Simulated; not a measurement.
Cs₂NaYBr₆ from PBE to r2SCAN

```yaml
crystal:
  lattice:
    - [0.00000, 5.73308, 5.73308]
    - [5.73308, 0.00000, 5.73308]
    - [5.73308, 5.73308, 0.00000]
  atoms:
    - { symbol: Na, position: [0.50000, 0.50000, 0.50000] }
    - { symbol: Br, position: [0.75540, 0.24460, 0.24460] }
    - { symbol: Br, position: [0.24460, 0.75540, 0.24460] }
    - { symbol: Br, position: [0.24460, 0.75540, 0.75540] }
    - { symbol: Br, position: [0.75540, 0.24460, 0.75540] }
    - { symbol: Br, position: [0.24460, 0.24460, 0.75540] }
    - { symbol: Br, position: [0.75540, 0.75540, 0.24460] }
    - { symbol: Y, position: [0.00000, 0.00000, 0.00000] }
    - { symbol: Cs, position: [0.25000, 0.25000, 0.25000] }
    - { symbol: Cs, position: [0.75000, 0.75000, 0.75000] }
```

First run. All energies were calculated with an electronic-structure code (PBE; 420 eV; 4×4×4 Γ-centred mesh; fermi-dirac occupations of width 0.100 eV). Spin: none.

Second run. All energies were calculated with an electronic-structure code (r2SCAN; 500 eV; 4×4×4 Γ-centred mesh; fermi-dirac occupations of width 0.015 eV). Spin: none. Both are single points on the same atoms.

Task: How do the results differ?

Result: The two runs give:

| quantity | PBE | r2SCAN |
| --- | --- | --- |
| gap over mesh and path (eV) | 4.20 | 4.70 |
| pressure (GPa) | 0.0 | -0.7 |
| largest force (eV/Å) | 0.10 | 0.09 |
| Bader charge of Na (e) | +0.86 | +0.88 |
| Bader charge of Br (e) | -0.77 | -0.79 |
| Bader charge of Y (e) | +2.02 | +2.11 |
| Bader charge of Cs (e) | +0.87 | +0.89 |

The gap opens by 0.50 eV. The second level makes the bonding more ionic: Y goes from +2.02 to +2.11 e.

Origin of the cell: a database entry at a slightly scaled volume.

Caveats: the cell is not relaxed; pressure is positive in compression.

Cost: of two timed runs behind this (inputs of 10 atoms), the shorter took 90 s of wall time and the longer 2.1 min, on one thread of Intel Xeon Platinum 8375C (Ice Lake), where recorded. Launch command of the longer: `dft run input.yaml --threads 1 --pin off --max-ram 2560MiB --backend cpu --events-out ev --progress --plain --runs-dir out`. Some hosts were shared, and the program was a development build.
